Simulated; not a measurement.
NbC (Niobocarbide): the effect of Hubbard term

NbC (Niobocarbide):

```xyz
2
Lattice="0.0000 2.2346 2.2346 2.2346 0.0000 2.2346 2.2346 2.2346 0.0000" Properties=species:S:1:pos:R:3 pbc="T T T"
Nb    0.0000    0.0000    0.0000
C     2.2346    2.2346    2.2346
```

Alike in all runs:

```yaml
Program: an electronic-structure code
Task: density of states
Functional: PBEsol
Potentials_or_basis: all-electron LAPW, scalar-relativistic
Cutoff: 288 eV (chosen from the basis error)
Basis_error_allowed: 0.001 eV/atom
k_mesh: 10 × 10 × 10
Occupations: fermi-dirac, width 0.05 eV
Spin: no spin polarisation
```

```csv
Hubbard term,pressure (GPa)
none,-4.2
Nb d U = 2 eV,-3.2
Nb d U = 4 eV,-2.1
Nb d U = 6 eV,?
Nb d U = 8 eV,0.5
```

Task: What does the run with Hubbard term Nb d U = 6 eV give?

Result: Pressure -0.9 GPa.

Worked out: A parabola through the other rows of the pressure, of slope 0.648 GPa per eV there, gives -0.9 GPa, against the run's -0.9.

Caveats: U is the effective U less J, on atomic orbitals that reach past the spheres (some runs); U without spin polarisation on a metal has little footing (some runs); the U is typed as a test and isn't derived for this compound (some runs).

Timing: 5 timed runs behind this (inputs of 2 atoms) took 7.2 to 9.9 s of wall time each (median 7.8 s), on one thread of Intel Xeon Platinum 8488C (Sapphire Rapids). Launch command: `dft run input.yaml --threads 1 --pin off --max-ram 3072MiB --backend cpu --events-out ev --progress --plain --runs-dir out`. The hosts were shared with other jobs. The program was a development build.
